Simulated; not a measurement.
All numbers below come from an electronic-structure code, DFT PBE, scalar-relativistic, plane waves, PAW.

Structure of NaNbO$_{3}$:

```
CELL_PARAMETERS angstrom
3.97640 0.00000 0.00000
0.00000 3.97640 0.00000
0.00000 0.00000 3.97640
ATOMIC_POSITIONS crystal
Na 0.00000 0.00000 0.00000
Nb 0.50000 0.50000 0.50000
O 0.50000 0.50000 0.00000
O 0.00000 0.50000 0.50000
O 0.50000 0.00000 0.50000
```

Plane waves to 420 eV, a k mesh through Γ of 8×8×8 on the computed 5-atom cell and Gaussian smearing (0.02 eV); no spin polarisation.

Levels along Γ–X–M–Γ–R–X | R–M, in eV from a zero inside the gap, sorted by energy at each point. Points in fractions of the primitive reciprocal vectors: Γ (0.000 0.000 0.000), X (0.000 0.500 0.000), M (0.500 0.500 0.000), R (0.500 0.500 0.500).
| point | k (1/Å, with 2π) | band 17 | band 18 | band 19 | band 20 | band 21 | band 22 | band 23 |
| --- | --- | --- | --- | --- | --- | --- | --- | --- |
| Γ | 0.000 | -1.90 | -1.59 | -1.59 | -1.59 | 0.83 | 0.83 | 0.83 |
| - | 0.113 | -1.92 | -1.79 | -1.62 | -1.62 | 0.83 | 1.00 | 1.00 |
| - | 0.226 | -2.20 | -1.97 | -1.65 | -1.65 | 0.84 | 1.42 | 1.42 |
| - | 0.339 | -2.46 | -2.04 | -1.66 | -1.66 | 0.85 | 1.97 | 1.97 |
| - | 0.452 | -2.67 | -2.11 | -1.66 | -1.66 | 0.87 | 2.52 | 2.52 |
| - | 0.564 | -2.81 | -2.18 | -1.66 | -1.66 | 0.89 | 3.00 | 3.00 |
| - | 0.677 | -2.87 | -2.23 | -1.66 | -1.66 | 0.90 | 3.33 | 3.33 |
| X | 0.790 | -2.89 | -2.24 | -1.66 | -1.66 | 0.90 | 3.44 | 3.44 |
| - | 0.903 | -2.92 | -2.14 | -1.81 | -1.75 | 1.06 | 3.44 | 3.48 |
| - | 1.016 | -2.86 | -2.09 | -1.93 | -1.86 | 1.48 | 3.45 | 3.58 |
| - | 1.129 | -2.77 | -2.31 | -2.10 | -1.52 | 2.01 | 3.45 | 3.76 |
| - | 1.242 | -2.71 | -2.46 | -2.21 | -1.22 | 2.55 | 3.46 | 4.00 |
| - | 1.354 | -2.68 | -2.56 | -2.27 | -1.01 | 3.03 | 3.46 | 4.28 |
| - | 1.467 | -2.66 | -2.63 | -2.30 | -0.89 | 3.35 | 3.47 | 4.50 |
| M | 1.580 | -2.65 | -2.65 | -2.30 | -0.84 | 3.47 | 3.47 | 4.58 |
| - | 1.740 | -2.64 | -2.63 | -2.29 | -0.92 | 3.34 | 3.36 | 4.41 |
| - | 1.899 | -2.59 | -2.59 | -2.23 | -1.12 | 2.99 | 3.06 | 3.94 |
| - | 2.059 | -2.51 | -2.50 | -2.14 | -1.39 | 2.48 | 2.60 | 3.29 |
| - | 2.219 | -2.39 | -2.33 | -2.00 | -1.63 | 1.92 | 2.04 | 2.56 |
| - | 2.378 | -2.17 | -2.10 | -1.83 | -1.79 | 1.38 | 1.48 | 1.81 |
| - | 2.538 | -1.89 | -1.80 | -1.78 | -1.66 | 0.98 | 1.02 | 1.14 |
| Γ | 2.697 | -1.90 | -1.59 | -1.59 | -1.59 | 0.83 | 0.83 | 0.83 |
| - | 2.893 | -1.90 | -1.85 | -1.78 | -1.78 | 1.11 | 1.16 | 1.16 |
| - | 3.088 | -2.57 | -1.94 | -1.94 | -1.72 | 1.70 | 1.88 | 1.88 |
| - | 3.284 | -3.34 | -1.81 | -1.81 | -1.51 | 2.41 | 2.66 | 2.66 |
| - | 3.479 | -4.09 | -1.52 | -1.52 | -1.27 | 3.15 | 3.41 | 3.41 |
| - | 3.675 | -4.73 | -1.18 | -1.18 | -1.05 | 3.87 | 4.03 | 4.03 |
| - | 3.870 | -5.17 | -0.93 | -0.93 | -0.89 | 4.41 | 4.46 | 4.46 |
| R | 4.066 | -5.32 | -0.83 | -0.83 | -0.83 | 4.61 | 4.61 | 4.61 |
| - | 4.226 | -5.21 | -0.91 | -0.89 | -0.86 | 4.44 | 4.51 | 4.54 |
| - | 4.385 | -4.84 | -1.14 | -1.06 | -0.96 | 3.98 | 4.25 | 4.36 |
| - | 4.545 | -4.23 | -1.43 | -1.36 | -1.13 | 3.34 | 3.95 | 4.10 |
| - | 4.704 | -3.47 | -1.78 | -1.71 | -1.39 | 2.61 | 3.70 | 3.84 |
| - | 4.864 | -2.67 | -2.29 | -1.87 | -1.73 | 1.86 | 3.54 | 3.62 |
| - | 5.024 | -2.85 | -2.07 | -1.98 | -1.79 | 1.20 | 3.46 | 3.49 |
| X | 5.183 | -2.89 | -2.24 | -1.66 | -1.66 | 0.90 | 3.44 | 3.44 |
| R | 5.183 | -5.32 | -0.83 | -0.83 | -0.83 | 4.61 | 4.61 | 4.61 |
| - | 5.296 | -5.26 | -0.87 | -0.87 | -0.83 | 4.53 | 4.53 | 4.61 |
| - | 5.409 | -5.04 | -1.01 | -1.01 | -0.83 | 4.31 | 4.31 | 4.61 |
| - | 5.522 | -4.54 | -1.24 | -1.24 | -0.83 | 4.04 | 4.04 | 4.60 |
| - | 5.635 | -3.84 | -1.58 | -1.58 | -0.84 | 3.79 | 3.79 | 4.60 |
| - | 5.747 | -3.10 | -1.99 | -1.99 | -0.84 | 3.61 | 3.61 | 4.59 |
| - | 5.860 | -2.53 | -2.41 | -2.41 | -0.84 | 3.50 | 3.50 | 4.59 |
| M | 5.973 | -2.65 | -2.65 | -2.30 | -0.84 | 3.47 | 3.47 | 4.58 |

Symmetry holds off the tilts and polar distortions that many cubic perovskites undergo.

Cost: 1 run of about 0.7 core-minutes, on Intel Xeon Platinum 8488C (Sapphire Rapids) (shared hosts).